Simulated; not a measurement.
**CaBr2 with potassium replacing Ca: Gradients around a point defect**

Defect: potassium replacing Ca, cell charge -1, 36 atoms; a supercell of CaBr2 (rutile type, P4_2/mnm) built from a computed structure from the Materials Project (it need not be an observed phase), with all atoms left at the host's positions.

```cif
data_KCa11Br24
_symmetry_space_group_name_H-M 'Pmmm'
_symmetry_Int_Tables_number 47
_cell_length_a 9.6281
_cell_length_b 9.6281
_cell_length_c 13.1396
_cell_angle_alpha 90.000
_cell_angle_beta 90.000
_cell_angle_gamma 90.000
loop_
_atom_site_label
_atom_site_type_symbol
_atom_site_symmetry_multiplicity
_atom_site_Wyckoff_symbol
_atom_site_fract_x
_atom_site_fract_y
_atom_site_fract_z
K K 1 a 0.0000 0.0000 0.0000
Ca2 Ca 2 q 0.0000 0.0000 0.3333
Ca4 Ca 1 f 0.5000 0.5000 0.0000
Ca5 Ca 2 t 0.5000 0.5000 0.3333
Ca7 Ca 2 s 0.5000 0.0000 0.1667
Ca8 Ca 1 d 0.5000 0.0000 0.5000
Ca10 Ca 2 r 0.0000 0.5000 0.1667
Ca11 Ca 1 g 0.0000 0.5000 0.5000
Br13 Br 4 v 0.5000 0.6977 0.1667
Br14 Br 2 p 0.5000 0.6977 0.5000
Br16 Br 4 u 0.0000 0.1977 0.1667
Br17 Br 2 n 0.0000 0.1977 0.5000
Br19 Br 2 i 0.6977 0.0000 0.0000
Br20 Br 4 w 0.6977 0.0000 0.3333
Br22 Br 2 k 0.1977 0.5000 0.0000
Br23 Br 4 x 0.1977 0.5000 0.3333
```

One atom of each set is listed.

Computed with an electronic-structure code: DFT, PBE, plane waves and PAW, scalar-relativistic, 420 eV cutoff, Γ-centred 2×2×2 k-points, Fermi–Dirac smearing 0.01 eV, cell charge -1.

Conventions: |V_zz| ≥ |V_yy| ≥ |V_xx|, η = (V_xx − V_yy)/V_zz, C_Q = eQV_zz/h.

Moments used: Q(39K) = 60.30 mb; Q(79Br) = 308.7 mb; Q(43Ca) = -40.80 mb.

The last gradient column comes from a run on the pure host: its own cell of 6 atoms at the same lattice, PBE, 5×5×8 k-points, atoms as given. Small differences can come from the two k-meshes.

Problem. What gradients do the nuclei at and around the defect feel?

Solution. The run is not spin-polarised.

```json
{"site": "K", "atoms alike": "1", "distance (Å)": "0.00", "to the next image (Å)": "9.63", "V_zz (10²¹ V/m²)": "-0.37", "η": "0.72", "C_Q (MHz)": "-0.534", "V_zz (η) in the pure host": "Ca -0.63 (0.24)"}
{"site": "Br16", "atoms alike": "4", "distance (Å)": "2.90", "to the next image (Å)": "8.03", "V_zz (10²¹ V/m²)": "11.86", "η": "0.45", "C_Q (MHz)": "88.5", "V_zz (η) in the pure host": "-12.35 (0.50)"}
{"site": "Br19", "atoms alike": "2", "distance (Å)": "2.91", "to the next image (Å)": "6.72", "V_zz (10²¹ V/m²)": "-8.47", "η": "0.88", "C_Q (MHz)": "-63.3", "V_zz (η) in the pure host": "-12.35 (0.50)"}
{"site": "Ca2", "atoms alike": "2", "distance (Å)": "4.38", "to the next image (Å)": "8.76", "V_zz (10²¹ V/m²)": "-0.79", "η": "0.63", "C_Q (MHz)": "0.779", "V_zz (η) in the pure host": "-0.63 (0.24)"}
{"site": "Br22", "atoms alike": "2", "distance (Å)": "5.18", "to the next image (Å)": "5.18", "V_zz (10²¹ V/m²)": "-13.38", "η": "0.48", "C_Q (MHz)": "-99.9", "V_zz (η) in the pure host": "-12.35 (0.50)"}
{"site": "Br20", "atoms alike": "4", "distance (Å)": "5.26", "to the next image (Å)": "8.02", "V_zz (10²¹ V/m²)": "-11.75", "η": "0.52", "C_Q (MHz)": "-87.7", "V_zz (η) in the pure host": "-12.35 (0.50)"}
{"site": "Ca7", "atoms alike": "2", "distance (Å)": "5.29", "to the next image (Å)": "5.29", "V_zz (10²¹ V/m²)": "-1.02", "η": "0.47", "C_Q (MHz)": "1.01", "V_zz (η) in the pure host": "-0.63 (0.24)"}
{"site": "Ca10", "atoms alike": "2", "distance (Å)": "5.29", "to the next image (Å)": "5.29", "V_zz (10²¹ V/m²)": "0.89", "η": "0.73", "C_Q (MHz)": "-0.876", "V_zz (η) in the pure host": "-0.63 (0.24)"}
{"site": "Br13", "atoms alike": "4", "distance (Å)": "6.04", "to the next image (Å)": "6.04", "V_zz (10²¹ V/m²)": "-12.60", "η": "0.42", "C_Q (MHz)": "-94.0", "V_zz (η) in the pure host": "-12.35 (0.50)"}
{"site": "Ca8", "atoms alike": "1", "distance (Å)": "8.14", "to the next image (Å)": "8.14", "V_zz (10²¹ V/m²)": "-0.78", "η": "0.26", "C_Q (MHz)": "0.771", "V_zz (η) in the pure host": "-0.63 (0.24)"}
{"site": "Br14", "atoms alike": "2", "distance (Å)": "8.65", "to the next image (Å)": "8.65", "V_zz (10²¹ V/m²)": "-12.32", "η": "0.51", "C_Q (MHz)": "-91.9", "V_zz (η) in the pure host": "-12.35 (0.50)"}
```

The nearest sites are listed, then the nearest (where missing) and the farthest of each element: 11 of 16 sites, with |V_zz| up to 12.79 on the others.

Against the pure host, among the host's own atoms, the gradient tensor moves most on Br19 at 2.91 Å, by 8.74 along its most changed direction (V_zz from -12.35 to -8.47); on Br14, the farthest listed (8.65 Å), it moves by 0.08. On Br16 and Ca10 the largest value lies along another axis than in the host, so the two V_zz can't be compared directly.

The impurity has 6 Br at 2.90–2.91 Å.

The defect repeats with the cell of 36 atoms, so it feels its images. Br22, Ca7, Ca10, Br13, Ca8 and Br14 lie about as near to a second image as to the first, so V_zz and η there (zeros too) aren't those beside a lone defect. A uniform background compensates the cell's charge. The neighbours have not yet relaxed around the defect (largest force 0.95 eV/Å), and relaxing can change the values around it severalfold. Where η is near 1 the sign of V_zz means little.

Time and hardware: of two timed runs behind this (inputs of 6 to 36 atoms), the shorter took 30 s of wall time and the longer 42 s, on 1 to 4 threads of Arm Neoverse N1 or Arm Neoverse V2. Launch command of the longer: `dft run input.yaml --threads 4 --pin off --max-ram 8192MiB --backend cpu --events-out ev --progress --plain --runs-dir out`. The machines were shared with other jobs. The program was a development build.
